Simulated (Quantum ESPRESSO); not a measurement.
# B2W (P6/mmm) in Quantum ESPRESSO: single point with PBEsol

Aim: the single point of B2W with PBEsol.

Program: Quantum ESPRESSO 7.5. These are calculated values, not measurements. Logs are shortened: lines on timing, memory, paths and dates and some standing lists are left out, and cuts for length are marked.

**1. The crystal as given**

The structure is hexagonal, space group P6/mmm (No. 191). Conventional cell: a = 3.020 Å, b = 3.020 Å, c = 3.050 Å, α = 90.00°, β = 90.00°, γ = 120.00°. W (site symmetry 6/mmm) has 12 B at 2.32 Å as nearest neighbours. B (site symmetry -6m2) has 3 B at 1.74 Å as nearest neighbours.

**2. Single point, PBEsol**

Input file run.py:

```python
import numpy as np
from ase.calculators.espresso import Espresso, EspressoProfile
from ase.io import read

atoms = read('B2W.xyz')

input_data = {
    'control': {'calculation': 'scf', 'prefix': 'pwscf', 'outdir': './tmp', 'tprnfor': True, 'tstress': True, 'disk_io': 'nowf'},
    'system': {'ecutwfc': 56.0, 'ecutrho': 448.0, 'nbnd': 16, 'occupations': 'smearing', 'smearing': 'fd', 'degauss': 0.00367493},
    'electrons': {'conv_thr': 6e-10, 'electron_maxstep': 120, 'mixing_beta': 0.5},
}
pseudopotentials = {'B': 'b_pbesol_v1.4.uspp.F.UPF', 'W': 'w_pbesol_v1.2.uspp.F.UPF'}
profile = EspressoProfile(command='mpirun -n 2 pw.x -nk 2', pseudo_dir='pseudo')
dft = Espresso(profile=profile, input_data=input_data, pseudopotentials=pseudopotentials, kpts=(10, 10, 9), koffset=(0, 0, 0))
atoms.calc = dft

print(f'energy {atoms.get_potential_energy():.8f} eV')
print('forces (eV/A)')
print(np.round(atoms.get_forces(), 6))
print('stress (eV/A^3, Voigt)')
print(np.round(atoms.get_stress(), 8))
print(f'Fermi level {dft.get_fermi_level():.4f} eV')
```

Input file B2W.xyz:

```xyz
3
Lattice="3.0200000000 0.0000000000 0.0000000000 -1.5100000000 2.6153967194 0.0000000000 0.0000000000 0.0000000000 3.0500000000" Properties=species:S:1:pos:R:3 pbc="T T T"
W      0.0000000000      0.0000000000      0.0000000000
B      1.5100000002      0.8717989064      1.5250000000
B     -0.0000000002      1.7435978130      1.5250000000
```

Potentials or basis: GBRV 1.5 PBEsol.

On the command line:

```console
$ OMP_NUM_THREADS=1 python run.py
```

Log:

```text
energy -2337.08601376 eV
forces (eV/A)
[[ 0.  0. -0.]
 [-0. -0.  0.]
 [-0. -0.  0.]]
stress (eV/A^3, Voigt)
[-0.15990725 -0.15990725 -0.25181758 -0.         -0.         -0.        ]
Fermi level 22.8077 eV
```

espresso.pwi:

```text
&CONTROL
   calculation      = 'scf'
   tstress          = .true.
   tprnfor          = .true.
   outdir           = './tmp'
   prefix           = 'pwscf'
   disk_io          = 'nowf'
   pseudo_dir       = 'pseudo'
/
&SYSTEM
   nbnd             = 16
   ecutwfc          = 56.0
   ecutrho          = 448.0
   occupations      = 'smearing'
   degauss          = 0.00367493
   smearing         = 'fd'
   ntyp             = 2
   nat              = 3
   ibrav            = 0
/
&ELECTRONS
   electron_maxstep = 120
   conv_thr         = 6e-10
   mixing_beta      = 0.5
/
&IONS
/
&CELL
/
&FCP
/
&RISM
/
ATOMIC_SPECIES
W 183.84 w_pbesol_v1.2.uspp.F.UPF
B 10.81 b_pbesol_v1.4.uspp.F.UPF

K_POINTS automatic
10 10 9  0 0 0

CELL_PARAMETERS angstrom
3.02000000000000 0.00000000000000 0.00000000000000
-1.51000000000000 2.61539671940000 0.00000000000000
0.00000000000000 0.00000000000000 3.05000000000000

ATOMIC_POSITIONS angstrom
W 0.0000000000 0.0000000000 0.0000000000  
B 1.5100000002 0.8717989064 1.5250000000  
B -0.0000000002 1.7435978130 1.5250000000
```

espresso.pwo:

```text
This program is part of the open-source Quantum ESPRESSO suite
     for quantum simulation of materials; please cite
         "P. Giannozzi et al., J. Phys.:Condens. Matter 21 395502 (2009);
         "P. Giannozzi et al., J. Phys.:Condens. Matter 29 465901 (2017);
         "P. Giannozzi et al., J. Chem. Phys. 152 154105 (2020);
     in publications or presentations arising from this work. More details at

Warning: card &CELL ignored
Warning: card &FCP ignored
Warning: card &RISM ignored

     Message from routine setup:
     using ibrav=0 with symmetry is DISCOURAGED, use correct ibrav instead

     K-points division:     npool     =       2
     Subspace diagonalization in iterative solution of the eigenvalue problem:
     a serial algorithm will be used

     G-vector sticks info
     --------------------
     sticks:   dense  smooth     PW     G-vecs:    dense   smooth      PW
     Sum        1015     499    151                26061     9261    1557

     Using Slab Decomposition

     bravais-lattice index     =            0
     lattice parameter (alat)  =       5.7070  a.u.
     unit-cell volume          =     162.5702 (a.u.)^3
     number of atoms/cell      =            3
     number of atomic types    =            2
     number of electrons       =        20.00
     number of Kohn-Sham states=           16
     kinetic-energy cutoff     =      56.0000  Ry
     charge density cutoff     =     448.0000  Ry
     scf convergence threshold =      6.0E-10
     mixing beta               =       0.5000
     number of iterations used =            8  plain     mixing
     Exchange-correlation= SLA  PW   PSX  PSC
                           (   1   4  10   8   0   0   0)

     celldm(1)=   5.706973  celldm(2)=   0.000000  celldm(3)=   0.000000
     celldm(4)=   0.000000  celldm(5)=   0.000000  celldm(6)=   0.000000

     crystal axes: (cart. coord. in units of alat)
               a(1) = (   1.000000   0.000000   0.000000 )
               a(2) = (  -0.500000   0.866025   0.000000 )
               a(3) = (   0.000000   0.000000   1.009934 )

     reciprocal axes: (cart. coord. in units 2 pi/alat)
               b(1) = (  1.000000  0.577350 -0.000000 )
               b(2) = (  0.000000  1.154701  0.000000 )
               b(3) = (  0.000000 -0.000000  0.990164 )

     PseudoPot. # 1 for W  read from file:
     w_pbesol_v1.2.uspp.F.UPF
     Pseudo is Ultrasoft + core correction, Zval = 14.0
     Generated by new atomic code, or converted to UPF format
     Using radial grid of  923 points,  8 beta functions with:
                l(1) =   0
                l(2) =   0
                l(3) =   0
                l(4) =   1
                l(5) =   1
                l(6) =   2
                l(7) =   2
                l(8) =   3
     Q(r) pseudized with  6 coefficients,  rinner =    1.350   1.350   1.350
                                                       1.350   1.350   1.350
                                                       1.350

     PseudoPot. # 2 for B  read from file:
     b_pbesol_v1.4.uspp.F.UPF
     Pseudo is Ultrasoft + core correction, Zval =  3.0
     Generated by new atomic code, or converted to UPF format
     Using radial grid of  781 points,  4 beta functions with:
                l(1) =   0
                l(2) =   0
                l(3) =   1
                l(4) =   1
     Q(r) pseudized with  8 coefficients,  rinner =    1.100   1.100   1.100

     atomic species   valence    mass     pseudopotential
     W                14.00   183.84000     W ( 1.00)
     B                 3.00    10.81000     B ( 1.00)

     24 Sym. Ops., with inversion, found

   Cartesian axes

     site n.     atom                  positions (alat units)
         1        W      tau(   1) = (   0.0000000   0.0000000   0.0000000  )
         2        B      tau(   2) = (   0.5000000   0.2886751   0.5049669  )
         3        B      tau(   3) = (  -0.0000000   0.5773503   0.5049669  )

     number of k points=    70  Fermi-Dirac smearing, width (Ry)=  0.0037
                       cart. coord. in units 2pi/alat
        k(    1) = (   0.0000000   0.0000000   0.0000000), wk =   0.0022222
        k(    2) = (   0.0000000   0.0000000   0.1100182), wk =   0.0044444
        k(    3) = (   0.0000000   0.0000000   0.2200364), wk =   0.0044444
        k(    4) = (   0.0000000   0.0000000   0.3300546), wk =   0.0044444
        k(    5) = (   0.0000000   0.0000000   0.4400729), wk =   0.0044444
        k(    6) = (   0.0000000   0.1154701   0.0000000), wk =   0.0133333
[... 62 lines left out ...]
        k(   69) = (   0.3000000   0.5196152   0.3300546), wk =   0.0266667
        k(   70) = (   0.3000000   0.5196152   0.4400729), wk =   0.0266667

     Dense  grid:    26061 G-vectors     FFT dimensions: (  40,  40,  40)

     Smooth grid:     9261 G-vectors     FFT dimensions: (  27,  27,  27)

     Initial potential from superposition of free atoms

     starting charge      19.8991, renormalised to      20.0000

     negative rho (up, down):  6.073E-02 0.000E+00
     Starting wfcs are   21 randomized atomic wfcs

     Self-consistent Calculation

     iteration #  1     ecut=    56.00 Ry     beta= 0.50
     Davidson diagonalization with overlap
     ethr =  1.00E-02,  avg # of iterations =  2.7

     negative rho (up, down):  6.273E-02 0.000E+00

     total energy              =    -171.60033701 Ry
     estimated scf accuracy    <       0.46662961 Ry

     iteration #  2     ecut=    56.00 Ry     beta= 0.50
     Davidson diagonalization with overlap
     ethr =  2.33E-03,  avg # of iterations =  2.1
[... 51 lines left out ...]
     iteration #  8     ecut=    56.00 Ry     beta= 0.50
     Davidson diagonalization with overlap
     ethr =  1.57E-11,  avg # of iterations =  2.1

     negative rho (up, down):  6.684E-02 0.000E+00

     End of self-consistent calculation

          k = 0.0000 0.0000 0.0000 (  1177 PWs)   bands (ev):

   -52.3203 -16.6644 -16.4000 -16.4000   6.0328  16.5100  16.5100  16.5804
    19.0790  23.1856  23.1856  26.1830  26.1830  26.2789  26.2789  26.5471

          k = 0.0000 0.0000 0.1100 (  1165 PWs)   bands (ev):

   -52.3183 -16.7170 -16.3954 -16.3954   6.2903  15.9907  16.6869  16.6869
    19.5348  22.1632  22.1632  25.5752  25.5752  26.4948  27.6886  27.6886
[... 108 lines left out ...]
   -52.2742 -16.9065 -16.8843 -16.4948   9.7918  12.4728  15.2777  15.9914
    17.2204  22.8665  23.7181  26.6637  26.7871  28.0098  31.2459  33.7613

          k = 0.0000 0.4619 0.4401 (  1162 PWs)   bands (ev):

   -52.2705 -16.9725 -16.8916 -16.4839   9.7117  13.4377  14.8701  14.9409
    17.3649  24.0530  24.1824  25.9890  27.4572  28.5356  29.9748  33.5241

          k = 0.0000-0.5774 0.0000 (  1154 PWs)   bands (ev):

   -52.2835 -17.0076 -16.5691 -16.5453   9.9345  11.5256  16.3636  16.3740
    17.2955  22.1597  24.2472  24.3191  25.1228  28.5223  29.8541  32.5044

          k = 0.0000-0.5774 0.1100 (  1146 PWs)   bands (ev):

   -52.2815 -17.0001 -16.6176 -16.5395  10.2001  11.2520  16.4645  16.5860
    16.8012  22.8877  23.4411  24.3143  25.6587  28.6201  30.4675  32.8092

          k = 0.0000-0.5774 0.2200 (  1150 PWs)   bands (ev):

   -52.2765 -16.9812 -16.7389 -16.5247  10.6575  10.9407  15.8790  16.5135
    17.0464  22.6101  24.4918  24.4985  26.1380  28.7904  31.4596  33.7995

          k = 0.0000-0.5774 0.3301 (  1162 PWs)   bands (ev):

   -52.2707 -16.9595 -16.8738 -16.5078  10.0909  12.0112  15.0990  16.0136
    17.4549  22.9291  24.7091  26.3644  26.4522  28.8792  30.3789  34.0670

          k = 0.0000-0.5774 0.4401 (  1152 PWs)   bands (ev):

   -52.2670 -16.9603 -16.9453 -16.4967   9.7630  13.1635  14.6732  15.0305
    17.6777  24.3814  24.8614  26.3308  27.9730  28.3038  28.8957  32.7411

          k = 0.1000 0.1732 0.0000 (  1157 PWs)   bands (ev):

   -52.3104 -16.6390 -16.5644 -16.4439   6.7241  15.3230  16.5794  17.1133
    17.9854  22.7249  23.5390  23.9207  24.9200  28.6493  28.7533  29.0595

          k = 0.1000 0.1732 0.1100 (  1143 PWs)   bands (ev):
[... 186 lines left out ...]
   -52.2668 -16.8611 -16.8317 -16.7197  10.7538  11.6729  14.3528  16.6746
    16.7512  23.7780  25.5726  26.3744  27.4929  28.1351  29.3749  32.5776

          k = 0.3000 0.5196 0.4401 (  1148 PWs)   bands (ev):

   -52.2631 -16.9467 -16.8183 -16.7070  10.5209  11.4666  15.2170  16.4759
    16.6070  24.5597  26.5656  26.6905  27.1883  28.4568  28.5128  31.5514

     the Fermi energy is    22.8077 ev

!    total energy              =    -171.77266877 Ry
     estimated scf accuracy    <          1.5E-10 Ry
     smearing contrib. (-TS)   =      -0.00069634 Ry
     internal energy E=F+TS    =    -171.77197242 Ry

     The total energy is F=E-TS. E is the sum of the following terms:
     one-electron contribution =      -6.60135757 Ry
     hartree contribution      =      17.40087958 Ry
     xc contribution           =     -47.42892431 Ry
     ewald contribution        =    -135.14257012 Ry

     convergence has been achieved in   8 iterations

     negative rho (up, down):  6.684E-02 0.000E+00

     Forces acting on atoms (cartesian axes, Ry/au):

     atom    1 type  1   force =     0.00000000    0.00000000   -0.00000000
     atom    2 type  2   force =    -0.00000000   -0.00000000    0.00000000
     atom    3 type  2   force =    -0.00000000   -0.00000000    0.00000000

     Total force =     0.000000     Total SCF correction =     0.000000

     Computing stress (Cartesian axis) and pressure

     negative rho (up, down):  6.684E-02 0.000E+00
          total   stress  (Ry/bohr**3)                   (kbar)     P=      305.29
   0.00174161   0.00000000   0.00000000          256.20        0.00        0.00
   0.00000000   0.00174161   0.00000000            0.00      256.20        0.00
   0.00000000   0.00000000   0.00274264            0.00        0.00      403.46

=------------------------------------------------------------------------------=
   JOB DONE.
=------------------------------------------------------------------------------=
```

Wall time 14 s (2 MPI ranks of Arm Neoverse V1, shared host); peak memory 0.3 GiB.

What came out:

| Item | Value |
| --- | --- |
| Free energy | -2337.0862 eV |
| Pressure | 30.5 GPa |
| Band gap on the k mesh | none (metal or under the smearing width) |

Stress tensor (GPa, compression positive):
```
25.62  0.00  0.00
 0.00 25.62  0.00
 0.00  0.00 40.35
```

Caveat: the pressure on the cell as given is tens of GPa. The run has no spin-orbit coupling, so splittings on W are missing.

**3. The reference run**

An earlier run on the cell as given: functional PBEsol; potentials or basis GBRV 1.5 PBEsol; cutoff 762 eV; density cutoff 6095 eV; k mesh 10 × 10 × 9; occupations fermi-dirac, width 0.05 eV; no spin polarisation.

- Pressure: 30.5 GPa
- Band gap on the k mesh: none (metal or under the smearing width)
